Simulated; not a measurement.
The system is GaAgS2.

```
Ag Ga S
1.0
    -2.87700    2.87700    5.14750
     2.87700   -2.87700    5.14750
     2.87700    2.87700   -5.14750
Ag Ga S
2 2 4
Direct
  0.75000 0.25000 0.50000
  0.00000 0.00000 0.00000
  0.25000 0.75000 0.50000
  0.50000 0.50000 0.00000
  0.17900 0.62500 0.05400
  0.87500 0.82100 0.44600
  0.57100 0.12500 0.94600
  0.37500 0.42900 0.55400
```

| Item | Value |
| --- | --- |
| Program | unnamed code |
| Task | single point |
| Functional | PBE |
| Potentials or basis | built-in PAW |
| Cutoff | 420 eV (not typed: the program's choice for these potentials) |
| k mesh | 7 × 7 × 7 |
| Occupations | fermi-dirac, width 0.05 eV |
| Spin | no spin polarisation |

On this cell: pressure 4.1 GPa; largest force 1.073 eV/Å; band gap on the k mesh 1.39 eV, direct.

The same run follows on a disturbed copy (atoms moved at random, drawn with an rms of 0.05 Å):

```
Ag Ga S
1.0
    -2.87700    2.87700    5.14750
     2.87700   -2.87700    5.14750
     2.87700    2.87700   -5.14750
Ag Ga S
2 2 4
Direct
  0.75062 0.25622 0.49847
  0.99715 0.99725 0.99184
  0.24358 0.74575 0.49349
  0.51478 0.50363 0.01678
  0.17262 0.62199 0.05368
  0.87504 0.81929 0.44583
  0.56660 0.12014 0.94494
  0.37905 0.42457 0.56602
```

Question: What changes?

Answer: The energy moves by +12.8 meV/atom; pressure 4.3 GPa; largest force 1.652 eV/Å; band gap on the k mesh 1.40 eV, direct.

Forces on the atoms (eV/Å):
```
Ag   0.016 -0.001 -0.096
Ag   0.106  0.091 -0.072
Ga  -0.209  0.672 -0.276
Ga  -0.020 -0.688 -0.841
S   -0.516 -0.778  0.534
S    1.615  0.274  0.211
S   -0.011  1.130  0.053
S   -0.981 -0.701  0.488
```

Stress tensor (GPa, compression positive):
```
 4.22  1.41 -0.18
 1.41  4.34  0.40
-0.18  0.40  4.33
```

Caveats: odd divisions of the mesh miss points on the zone boundary, where band edges often lie, so the gap on the mesh can be too wide; forces of over 1 eV/Å show positions far from the minimum, so gaps and moduli don't describe the material at rest (some runs).

Timing: of two timed runs behind this (PBE single point; inputs of 8 atoms), the shorter needed 6.5 s of wall time and the longer 39 s, on 4 threads of Arm Neoverse V2. Launch command: `dft run input.yaml --threads 4 --pin off --max-ram 10240MiB --backend cpu --events-out ev --progress --plain --runs-dir out`. The hosts were shared, and the program was a development build.
